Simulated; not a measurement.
Computed with DFT PBE, scalar-relativistic, plane waves, PAW. Settings: cutoff 420 eV, Γ-centred meshes spaced at most about 0.3 Å⁻¹, and about 0.25 Å⁻¹ or finer for metals (2π included), Gaussian smearing. No spin polarisation.

Temperature and zero-point effects are left out.

Question: Which of these relaxed structures of GeBr4 is the lowest in energy?
A.

```
CELL_PARAMETERS angstrom
11.22305 0.00000 0.00000
0.00000 7.35961 0.00000
-2.52963 0.00000 11.14095
ATOMIC_POSITIONS crystal
Ge 0.25166 0.06473 0.15221
Ge 0.25166 0.43527 0.65221
Ge 0.74834 0.56473 0.34779
Ge 0.74834 0.93527 0.84779
Br 0.41944 0.06164 0.31070
Br 0.41944 0.43836 0.81070
Br 0.70120 0.08419 0.00921
Br 0.58056 0.56164 0.18930
Br 0.80214 0.63858 0.89960
Br 0.58056 0.93836 0.68930
Br 0.09051 0.58041 0.70774
Br 0.19786 0.13858 0.60040
Br 0.70120 0.41581 0.50921
Br 0.19786 0.36142 0.10040
Br 0.80214 0.86142 0.39960
Br 0.90948 0.41959 0.29226
Br 0.09051 0.91959 0.20774
Br 0.90948 0.08041 0.79226
Br 0.29880 0.91581 0.99079
Br 0.29880 0.58419 0.49079
```

B.

```
CELL_PARAMETERS angstrom
6.12076 0.00000 0.00000
-3.06038 5.30073 0.00000
0.00000 0.00000 5.32350
ATOMIC_POSITIONS crystal
Ge 0.00000 0.00000 0.00000
Br 0.00000 0.00000 0.50000
Br 0.50000 0.00000 0.00000
Br 0.00000 0.50000 0.00000
Br 0.50000 0.50000 0.00000
```

Answer: A. The other, B, lies 0.58 eV/atom higher. Forms: A P2_1/c; B P6/mmm. Counting Br atoms around Ge (those within 1.25 times the shortest such distance or 1.15 times the sum of covalent radii; a plus sign parts nearer from farther groups): A has Ge 4; B has Ge 2+6. Origin: A, reached from a Materials Project cell; B, invented. The lowest form computed isn't among them: it has space group Pa-3 (No. 205), 47.7 Å³/atom, is reached from a measured cell (COD) and lies under 1 meV/atom below the best shown.

Weakly bound directions are ill-defined at this level, which has no dispersion term (P2_1/c), and this can change margins and order among such cells. Cells relaxed within their symmetry can be saddle points. Some candidate types were left out of the draw beforehand, so a known form may be missing.
